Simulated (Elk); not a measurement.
Bands of Br

```xyz
1
Lattice="-1.4235 1.4235 3.5775 1.4235 -1.4235 3.5775 1.4235 1.4235 -3.5775" Properties=species:S:1:pos:R:3 pbc="T T T"
Br    0.0000    0.0000    0.0000
```

Conventional cell: a = 2.847 Å, b = 2.847 Å, c = 7.155 Å, α = 90.00°, β = 90.00°, γ = 90.00°. Br (atom 1) is surrounded by 4 Br at 2.85 Å.

The cell is the one relaxed in the Materials Project (mp-1010048), not relaxed further here; entries there can be hypothetical.

Level of theory: DFT, PBE, all-electron APW+lo, Dirac cores, scalar-relativistic bands in Elk 11.2.3 with local patches.

Sampling and basis: a Γ-centred 16×16×16 k mesh, Fermi–Dirac smearing of 0.0272 eV, R·Kmax = 8 on the mean sphere radius, lmax = 10, no spin polarisation; no run of a second program bears this one out, and levels, gaps and moments can depend on Elk's basis and start.

Points in fractions of the reciprocal vectors of this cell: Γ (0, 0, 0), X (0, 0, 0.5), P (0.25, 0.25, 0.25), N (0, 0.5, 0), M (0.5, 0.5, -0.5), S (0.29, 0.71, -0.29), S0 (-0.29, 0.29, 0.29). The path joins them by straight lines in the order Γ–X–P–N–Γ–M–S–S0–Γ; legs that retrace an earlier one aren't tabulated. Energies are in eV from the Fermi level.

Q: Is there a gap?

A: none: with an odd electron count and no spin polarisation the bands can't all be full, a metal in this set-up (spin order or a larger cell could open a gap).

Q: List the levels between -14 and 8 eV at the symmetry points.

A: 
Γ: -2.25, 0.98 (×2), 5.51
X: -13.07, -4.45, -4.17, -0.58, 5.52
P: -13.07, -4.31 (×2), -0.59, 5.68
N: -5.79, -1.84, 1.88, 6.41
M: -4.41, 0.82 (×2)
S: -5.48, -2.43, 1.79, 7.96
S0: -5.48, -2.43, 1.79, 7.96

Timing: the Elk run behind this took 95 s of wall time on one thread (processor not recorded).
